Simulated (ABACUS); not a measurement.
# SiC (Moissanite 3C) (F-43m) in ABACUS: settings compared, part 2 of 2

ABACUS 3.10.1.

### 3 Relaxation of cell and atoms, rSCAN

INPUT reads:

```
INPUT_PARAMETERS
suffix              SiC
calculation         cell-relax
basis_type          pw
pseudo_dir          ./
latname             fcc
symmetry            1
dft_functional      MGGA_X_RSCAN+MGGA_C_RSCAN
ecutwfc             95
pseudo_rcut         10
nspin               1
nbands              8
ks_solver           dav
smearing_method     fd
smearing_sigma      0.00367493
scf_thr             1e-08
scf_nmax            100
mixing_type         broyden
mixing_beta         0.7
cal_force           1
cal_stress          1
mixing_tau          1
relax_nmax          60
force_thr_ev        0.02
relax_method        cg
out_stru            1
stress_thr          0.5
kpar                4
```

STRU reads:

```
ATOMIC_SPECIES
Si 28.0850 Si_ONCV_PBE-1.2.upf
C 12.0110 C_ONCV_PBE-1.2.upf

LATTICE_CONSTANT
8.2354264511

ATOMIC_POSITIONS
Direct

Si
0.0
1
0.0000000000 0.0000000000 0.0000000000 1 1 1

C
0.0
1
0.2500000000 0.2500000000 0.2500000000 1 1 1
```

KPT reads:

```
K_POINTS
0
Gamma
6 6 6 0 0 0
```

Potentials or basis: SG15 ONCV 1.2 PBE, plane waves.

Launch:

```bash
> OMP_NUM_THREADS=1 mpirun -np 4 abacus > log
```

running log:

```text
ABACUS v3.10.1

               Atomic-orbital Based Ab-initio Computation at UStc

 ------------------------------------------------------------------------------------

 READING GENERAL INFORMATION
                           global_out_dir = OUT.SiC/
                           global_in_card = INPUT
                               pseudo_dir = ./
                              orbital_dir =
                                    DSIZE = 4
                                    GSIZE = 1

 READING UNITCELL INFORMATION
                                    ntype = 2
                  lattice constant (Bohr) = 8.23543
              lattice constant (Angstrom) = 4.358

 READING ATOM TYPE 1
                               atom label = Si
                      L=0, number of zeta = 1
                      L=1, number of zeta = 1
                      L=2, number of zeta = 1
             number of atom for this type = 1

 READING ATOM TYPE 2
                               atom label = C
                      L=0, number of zeta = 1
                      L=1, number of zeta = 1
                      L=2, number of zeta = 1
             number of atom for this type = 1
[... 429 lines left out ...]
 Largest gradient in stress is 10.083997 kbar.
 Threshold is 0.500000 kbar.

 Relaxation is not converged yet!
DIRECT COORDINATES
    atom                   x                   y                   z     mag                  vx                  vy                  vz
taud_Si1            0.0000000000        0.0000000000        0.0000000000  0.0000        0.0000000000        0.0000000000        0.0000000000
taud_C1            0.2500000000        0.2500000000        0.2500000000  0.0000        0.0000000000        0.0000000000        0.0000000000

                          Volume (Bohr^3) = 140.203299
                             Volume (A^3) = 20.775961
[... 10 lines left out ...]
 -------------------------------------------
 STEP OF RELAXATION : 3
 -------------------------------------------

[... set-up of the moved cell ...]

 PW ALGORITHM --------------- ION=   3  ELEC=   1--------------------------------
 Notice: Threshold on eigenvalues was too large.
 hsover_error=0.080000 > DRHO=0.000035
 Origin diag ethr = 0.010000
 New diag ethr = 0.000000

 Density error is 0.000034791049
                          Error Threshold = 0.000000439992
----------------------------------------------------------
     Energy           Rydberg                 eV
----------------------------------------------------------
 E_KohnSham     -19.3287851283       -262.9816131625
 E_Harris       -19.3140133895       -262.7806333460
 E_Fermi        0.7451095772         10.1377358848
----------------------------------------------------------

[... 2 further cycles ...]
 PW ALGORITHM --------------- ION=   3  ELEC=   4--------------------------------

 Density error is 0.000000005448
                          Error Threshold = 0.000000002241
----------------------------------------------------------
     Energy           Rydberg                 eV
----------------------------------------------------------
 E_KohnSham     -19.3287943077       -262.9817380546
 E_KS(sigma->0) -19.3287943076       -262.9817380539
 E_Harris       -19.3287293208       -262.9808538627
 E_band         1.8040135484         24.5448635269
 E_one_elec     5.3121793389         72.2759078068
 E_Hartree      2.3756248171         32.3220338223
 E_xc           -6.1136316715        -83.1802262052
 E_Ewald        -20.9029667921       -284.3994534771
 E_entropy(-TS) -0.0000000001        -0.0000000015
 E_descf        0.0000000000         0.0000000000
[... 68 lines left out ...]
 Largest gradient in stress is 0.035686 kbar.
 Threshold is 0.500000 kbar.

 Relaxation is converged!

 --------------------------------------------
 !FINAL_ETOT_IS -262.9817380546343770 eV
 --------------------------------------------
```

Hardware: 4 MPI ranks of Intel Xeon Platinum 8488C (Sapphire Rapids), shared host.

Results:

```
Free energy                            : -262.9817 eV
Relaxed volume                         : 10.39 Å³/atom
Relaxed cell                           : a = 3.086 Å, b = 3.086 Å, c = 3.086 Å, α = 60.00°, β = 60.00°, γ = 60.00°
Space group after relaxing (to 0.05 Å) : F-43m (No. 216)
Energy gained by relaxing              : 0.1 meV/atom
Ionic steps                            : 3
Pressure after relaxing                : 0.0 GPa
Band gap on the k mesh                 : 1.73 eV, indirect (least direct gap 5.07 eV)
```

The path:
```
step  energy change (eV)  largest force (eV/Å)  pressure (GPa)  volume (Å³)
   1              0.0000                0.0000            0.89        20.69
   2              0.0001                0.0000           -1.01        20.87
   3             -0.0002                0.0000            0.00        20.78
```

Final structure:
```
Si C
1.0
    -2.18194    0.00000    2.18194
     0.00000    2.18194    2.18194
    -2.18194    2.18194    0.00000
Si C
1 1
Direct
  0.00000 0.00000 0.00000
  0.25000 0.25000 0.25000
```

Levels at points of the mesh, in eV from the valence-band top:
| k point | band 1 | band 2 | band 3 | band 4 | band 5 | band 6 | band 7 | band 8 |
| --- | --- | --- | --- | --- | --- | --- | --- | --- |
| (0.00, 0.00, 0.00) | -16.24 | 0.00 | 0.00 | 0.00 | 6.55 | 7.76 | 7.76 | 7.76 |
| (0.50, 0.50, 0.50) | -12.64 | -8.85 | -1.12 | -1.12 | 5.77 | 7.73 | 7.73 | 10.94 |
| (0.50, 0.50, 0.00) | -11.17 | -8.14 | -3.34 | -3.34 | 1.73 | 4.71 | 15.07 | 15.07 |

Caveat: the potentials were made for another functional, which shifts forces and pressure.

### 4 Single point, HLE16

run_abacus.py reads:

```python
"""ABACUS run from a structure file: ASE reads it, the script writes STRU, KPT and INPUT."""
import re
import subprocess
from ase.io import read
from ase.units import Bohr

atoms = read("SiC.xyz")
atoms = atoms[(-atoms.numbers).argsort(kind="stable")]  # ABACUS lists atoms element by element
pseudo = {'Si': '14_Si_4_1.9_1.9_pbe_n_v1.0.upf', 'C': '06_C_4_1.2_1.2_pbe_n_v1.0.upf'}
orbital = {}
magmoms = None
kmesh = [8, 8, 8]
params = {
    'suffix': 'SiC',
    'calculation': 'scf',
    'basis_type': 'pw',
    'pseudo_dir': './',
    'symmetry': 1,
    'dft_functional': 'GGA_XC_HLE16',
    'ecutwfc': 82,
    'pseudo_rcut': 10,
    'nspin': 1,
    'nbands': 14,
    'ks_solver': 'dav',
    'smearing_method': 'fd',
    'smearing_sigma': 0.00367493,
    'scf_thr': 1e-08,
    'scf_nmax': 100,
    'mixing_type': 'broyden',
    'mixing_beta': 0.7,
    'cal_force': 1,
    'cal_stress': 1,
    'out_chg': 1,
    'out_pot': 2,
    'out_elf': 1,
}

symbols = atoms.get_chemical_symbols()
elements = list(dict.fromkeys(symbols))
lines = ["ATOMIC_SPECIES"] + [f"{e} {atoms.get_masses()[symbols.index(e)]:.4f} {pseudo[e]}" for e in elements]
if orbital:
    lines += ["", "NUMERICAL_ORBITAL"] + [orbital[e] for e in elements]
lines += ["", "LATTICE_CONSTANT", f"{1 / Bohr:.10f}", "", "LATTICE_VECTORS"]
lines += [" ".join(f"{x:.10f}" for x in v) for v in atoms.cell]
lines += ["", "ATOMIC_POSITIONS", "Direct"]
for e in elements:
    lines += ["", e, "0.0", str(symbols.count(e))]
    for i, p in enumerate(atoms.get_scaled_positions(wrap=False)):
        if symbols[i] == e:
            mag = "" if magmoms is None else " mag " + " ".join(str(x) for x in (magmoms[i] if isinstance(magmoms[i], list) else [magmoms[i]]))
            lines.append(" ".join(f"{x:.10f}" for x in p) + " 1 1 1" + mag)
open("STRU", "w").write("\n".join(lines) + "\n")
open("KPT", "w").write("K_POINTS\n0\nGamma\n%d %d %d 0 0 0\n" % tuple(kmesh))
open("INPUT", "w").write("INPUT_PARAMETERS\n" + "".join(f"{k:<20s}{v}\n" for k, v in params.items()))

done = subprocess.run(['mpirun', '-np', '4', 'abacus'])
if done.returncode:
    raise SystemExit(done.returncode)
log = open("OUT.SiC/running_scf.log").read()
print("final energy (eV):", re.findall(r"FINAL_ETOT_IS (\S+)", log))
```

SiC.xyz reads:

```xyz
2
Lattice="0.0000000000 2.1790000000 2.1790000000 2.1790000000 0.0000000000 2.1790000000 2.1790000000 2.1790000000 0.0000000000" Properties=species:S:1:pos:R:3 pbc="T T T"
Si     0.0000000000      0.0000000000      0.0000000000
C      3.2685000000      3.2685000000      3.2685000000
```

Potentials or basis: SPMS ONCV 1.0 PBE, plane waves.

Launch:

```bash
> OMP_NUM_THREADS=1 python run_abacus.py > log
```

running log:

```text
ABACUS v3.10.1

               Atomic-orbital Based Ab-initio Computation at UStc

 ------------------------------------------------------------------------------------

 READING GENERAL INFORMATION
                           global_out_dir = OUT.SiC/
                           global_in_card = INPUT
                               pseudo_dir = ./
                              orbital_dir =
                                    DSIZE = 4
                                    GSIZE = 1
[... 5 lines left out ...]

 READING ATOM TYPE 1
                               atom label = Si
                      L=0, number of zeta = 1
                      L=1, number of zeta = 1
                      L=2, number of zeta = 1
             number of atom for this type = 1

 READING ATOM TYPE 2
                               atom label = C
                      L=0, number of zeta = 1
                      L=1, number of zeta = 1
                      L=2, number of zeta = 1
             number of atom for this type = 1

                        TOTAL ATOM NUMBER = 2
DIRECT COORDINATES
    atom                   x                   y                   z     mag                  vx                  vy                  vz
taud_Si1            0.0000000000        0.0000000000        0.0000000000  0.0000        0.0000000000        0.0000000000        0.0000000000
taud_C1            0.7500000000        0.7500000000        0.7500000000  0.0000        0.0000000000        0.0000000000        0.0000000000
[... 353 lines left out ...]
 final etot is -299.96834371 eV
 EFERMI = 7.6145345092 eV
The vacuum level is 6.8710983802 eV

 STATE ENERGY(eV) AND OCCUPATIONS    NSPIN == 1
 1/29 kpoint (Cartesian) = 0.0000 0.0000 0.0000 (447 pws)
       1       -8.50101     0.00390625
       2        6.58428     0.00390625
       3        6.58428     0.00390625
       4        6.58428     0.00390625
       5        13.1974    1.25658e-51
       6        14.2300    1.35139e-60
       7        14.2300    1.35139e-60
       8        14.2300    1.35139e-60
       9        21.4789        0.00000
      10        21.4789        0.00000
      11        24.2442        0.00000
      12        24.7790        0.00000
      13        24.7790        0.00000
      14        24.7790        0.00000
[... 66 lines left out ...]
       1       -8.10504      0.0234375
       2        5.51264      0.0234375
       3        5.94002      0.0234375
       4        5.94002      0.0234375
       5        13.2606    2.13281e-51
       6        14.0640    2.24125e-58
       7        15.2368    1.45688e-68
       8        15.2368    1.45688e-68
       9        18.8388        0.00000
      10        21.9329        0.00000
      11        25.5624        0.00000
      12        25.5624        0.00000
      13        25.6798        0.00000
      14        26.8883        0.00000

[... levels at 23 further k points ...]

------------------------------------------------------------------------------------------
 TOTAL-FORCE (eV/Angstrom)
------------------------------------------------------------------------------------------
                       Si1         0.0000000000         0.0000000000         0.0000000000
                        C1         0.0000000000         0.0000000000         0.0000000000
------------------------------------------------------------------------------------------

----------------------------------------------------------------
 TOTAL-STRESS (KBAR)
----------------------------------------------------------------
      -412.7453537698        -0.0000000000         0.0000000000
        -0.0000000000      -412.7453537698         0.0000000000
        -0.0000000000         0.0000000000      -412.7453537698
----------------------------------------------------------------
 TOTAL-PRESSURE: -412.745354 KBAR

 --------------------------------------------
 !FINAL_ETOT_IS -299.9683437091014753 eV
 --------------------------------------------
```

INPUT:

```text
INPUT_PARAMETERS
suffix              SiC
calculation         scf
basis_type          pw
pseudo_dir          ./
symmetry            1
dft_functional      GGA_XC_HLE16
ecutwfc             82
pseudo_rcut         10
nspin               1
nbands              14
ks_solver           dav
smearing_method     fd
smearing_sigma      0.00367493
scf_thr             1e-08
scf_nmax            100
mixing_type         broyden
mixing_beta         0.7
cal_force           1
cal_stress          1
out_chg             1
out_pot             2
out_elf             1
```

STRU:

```text
ATOMIC_SPECIES
Si 28.0850 14_Si_4_1.9_1.9_pbe_n_v1.0.upf
C 12.0110 06_C_4_1.2_1.2_pbe_n_v1.0.upf

LATTICE_CONSTANT
1.8897261258

LATTICE_VECTORS
0.0000000000 2.1790000000 2.1790000000
2.1790000000 0.0000000000 2.1790000000
2.1790000000 2.1790000000 0.0000000000

ATOMIC_POSITIONS
Direct

Si
0.0
1
0.0000000000 0.0000000000 -0.0000000000 1 1 1

C
0.0
1
0.7500000000 0.7500000000 0.7500000000 1 1 1
```

What came out:

```
Free energy            : -299.9683 eV
Pressure               : -41.3 GPa
Band gap on the k mesh : 2.18 eV, indirect (least direct gap 5.20 eV)
```

Caveat: the cell as given lies far from equilibrium; the potentials were made for a functional far from this one; so large a pressure means that the cell lies far from this level's equilibrium, or that cutoff or potentials fall short; the potentials were made for another functional, which shifts forces and pressure.

### 5 The runs side by side

| task | level | potentials or basis | cell | k mesh | cutoff (eV) | max steps of the relaxation | force threshold | optimiser | stress threshold | gap on the mesh (eV) | pressure (GPa) |
| --- | --- | --- | --- | --- | --- | --- | --- | --- | --- | --- | --- |
| single point | rSCAN | SG15 ONCV 1.2 PBE, plane waves | as given | 6 × 6 × 6 | 1293 | - | - | - | - | 1.73 | 0.9 |
| relaxation of cell and atoms | rSCAN | SG15 ONCV 1.2 PBE, plane waves | relaxed | 6 × 6 × 6 | 1293 | 60 | 0.02 eV/Å | cg | 0.5 kbar | 1.73 | 0.0 |
| single point | HLE16 | SPMS ONCV 1.0 PBE, plane waves | as given | 8 × 8 × 8 | 1116 | - | - | - | - | 2.18 | -41.3 |

Alike in all rows: no spin polarisation; smearing fermi-dirac 0.05 eV.

Caveats: the potentials were made for another functional, which shifts forces and pressure; the cell as given lies far from equilibrium (some runs); the potentials were made for a functional far from this one (some runs); so large a pressure means that the cell lies far from this level's equilibrium, or that cutoff or potentials fall short (some runs).

Total energies depend on the potentials used, so only differences within one code and one set of settings carry meaning.

### 6 How close it comes

Step 2. A measured gap of SiC is 2.4 eV (indirect; quoted in “Insight into the structural, elastic and electronic properties of a new orthorhombic 6O-SiC polytype”, 2020, pmc:7200658); the calculated 1.73 eV misses it by -0.67 eV. The value is that of rSCAN on a finite k mesh, which can miss the band edges, without temperature or zero-point motion.
